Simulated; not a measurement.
## A run on AlZn₂SbH₁₂O₁₂

```yaml
crystal:
  lattice:
    - [5.4549923036, 0.0, 0.0]
    - [-2.7274961518, 4.7241619124, 0.0]
    - [0.0, 0.0, 9.901306]
  atoms:
    - { symbol: Al, position: [0.0, 0.0, 0.0] }
    - { symbol: Zn, position: [0.6666666667, 0.3333333333, 0.993955] }
    - { symbol: Zn, position: [0.3333333333, 0.6666666667, 0.006045] }
    - { symbol: Sb, position: [0.0, 0.0, 0.5] }
    - { symbol: H, position: [0.541165, 0.871095, 0.611375] }
    - { symbol: H, position: [0.458835, 0.128905, 0.388625] }
    - { symbol: H, position: [0.32993, 0.458835, 0.611375] }
    - { symbol: H, position: [0.67007, 0.541165, 0.388625] }
    - { symbol: H, position: [0.128905, 0.67007, 0.611375] }
    - { symbol: H, position: [0.871095, 0.32993, 0.388625] }
    - { symbol: H, position: [0.691601, 0.714683, 0.800303] }
    - { symbol: H, position: [0.308399, 0.285317, 0.199697] }
    - { symbol: H, position: [0.023082, 0.308399, 0.800303] }
    - { symbol: H, position: [0.976918, 0.691601, 0.199697] }
    - { symbol: H, position: [0.285317, 0.976918, 0.800303] }
    - { symbol: H, position: [0.714683, 0.023082, 0.199697] }
    - { symbol: O, position: [0.695352, 0.697578, 0.89906] }
    - { symbol: O, position: [0.304648, 0.302422, 0.10094] }
    - { symbol: O, position: [0.002226, 0.304648, 0.89906] }
    - { symbol: O, position: [0.997774, 0.695352, 0.10094] }
    - { symbol: O, position: [0.302422, 0.997774, 0.89906] }
    - { symbol: O, position: [0.697578, 0.002226, 0.10094] }
    - { symbol: O, position: [0.659891, 0.780723, 0.618903] }
    - { symbol: O, position: [0.340109, 0.219277, 0.381097] }
    - { symbol: O, position: [0.120832, 0.340109, 0.618903] }
    - { symbol: O, position: [0.879168, 0.659891, 0.381097] }
    - { symbol: O, position: [0.219277, 0.879168, 0.618903] }
    - { symbol: O, position: [0.780723, 0.120832, 0.381097] }
kpoints:
  mp_grid: { grid: [5, 5, 2] }
scf:
  occupations: { method: fermi_dirac, width: 0.02 }
  max_iter: 80
hamiltonian:
  xc: pbe
  pseudopotentials: { kind: nc }
output:
  forces: true
  stress: true
  populations: true
  efg:
    quadrupole_moments_barn: { Al: 0.1466, Zn: 0.122, Sb: -0.543, H: 0.00285783, O: -0.02558 }
    contact_densities: true
magnetization:
  spin_polarized: true
  spin_orbit: true
```

```sh
dft run input.yaml --threads 1 --pin off --max-ram 2560MiB --backend cpu --events-out ev --progress --plain --runs-dir out
```

Q: Does this calculation finish, and if not, why?

A: The program refused the input. The input holds spin-orbit coupling on scalar files. The program says:

```
Error: 3 input errors — fix all and re-run
  1. inconsistent input (magnetization.spin_orbit, magnetization.noncollinear): true requires noncollinear: true — spin–orbit coupling acts on 2-spinor wavefunctions; set both flags
  2. inconsistent input (magnetization.spin_orbit, hamiltonian.pseudopotentials.kind): true requires a fully-relativistic hamiltonian.pseudopotentials.kind (nc_fr or paw_fr), or kind: all_electron without datasets and paw, which then solves Dirac's equation on LAPW. paw_fr resolves this project's PAW files (source: dft) by j as it reads them
```

Against a sound input the change was `magnetization`: not typed → {spin_polarized: true, spin_orbit: true}; `hamiltonian.pseudopotentials`: {kind: paw} → {kind: nc}; `scf.max_iter`: not typed → 80.

With the sound settings the run converges and gives V_zz (10²¹ V/m²) Al 0.30 (η 0.00), Zn 2.89 (η 0.00), Sb 0.21 (η 0.00), H5 3.19 (η 0.12), H11 3.53 (η 0.02), O17 9.48 (η 0.22), among others; a site carries the number of its first atom in the input. Without spin–orbit coupling (the program notes it for Sb) the gradients can shift by some per cent, and by up to a factor of two, as the program warns. With these PAW files V_zz is typically within 2 to 3 % of all-electron values, but misses above 10 % occur on Sb.
